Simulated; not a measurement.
**Zr under changes of volume**

One of the cells (23.719 Å³/atom); the others are scaled copies at fixed shape and fractional positions:

```xyz
1
Lattice="-1.8100 1.8100 1.8100 1.8100 -1.8100 1.8100 1.8100 1.8100 -1.8100" Properties=species:S:1:pos:R:3 pbc="T T T"
Zr    0.0000    0.0000    0.0000
```

This isn't the form of Zr at room conditions, which is hcp.

- Program: an electronic-structure code
- Functional: PBEsol
- Potentials or basis: built-in PAW
- Cutoff: 420 eV (not typed: the program's choice for these potentials)
- k mesh: 10 × 10 × 10
- Occupations: fermi-dirac, width 0.05 eV
- Spin: no spin polarisation

```csv
volume (Å³/atom),energy over the lowest point (meV/atom),pressure (GPa)
22.296,0.00,-2.4
22.770,10.14,-4.1
23.245,25.06,-5.6
23.719,44.14,-7.0
24.193,67.02,-8.3
24.668,93.45,-9.5
25.142,?,?
```

Task: What does the run at 25.142 Å³/atom give?

Result: Energy over the lowest point 123.27 meV/atom; pressure -10.6 GPa.

Worked out: A Birch-Murnaghan fit of order 3 (a polynomial in V^(-2/3)) to the other rows has its minimum at 21.65 Å³/atom, just outside them, with B0 = V·E''(V) = 92 GPa and B' = 3.7. It gives 122.91 meV/atom at 25.142 Å³/atom, against the run's 123.27, and -dE/dV = -10.4 GPa, against -10.6.

Energies are extrapolated to zero smearing.

Caveats: the PAW data sets come from PBE, with cores solved anew for the run's functional, which leaves a small shift of forces and pressure.

Run times: 7 timed runs behind this (PBEsol single point) took 0.46 to 0.59 s of wall time each (median 0.47 s), on 2 threads of Arm Neoverse V2. Launch command: `dft run input.yaml --threads 2 --pin off --max-ram 5632MiB --backend cpu --events-out ev --progress --plain --runs-dir out`. The hosts were shared, so the times are rough. The program was a development build.
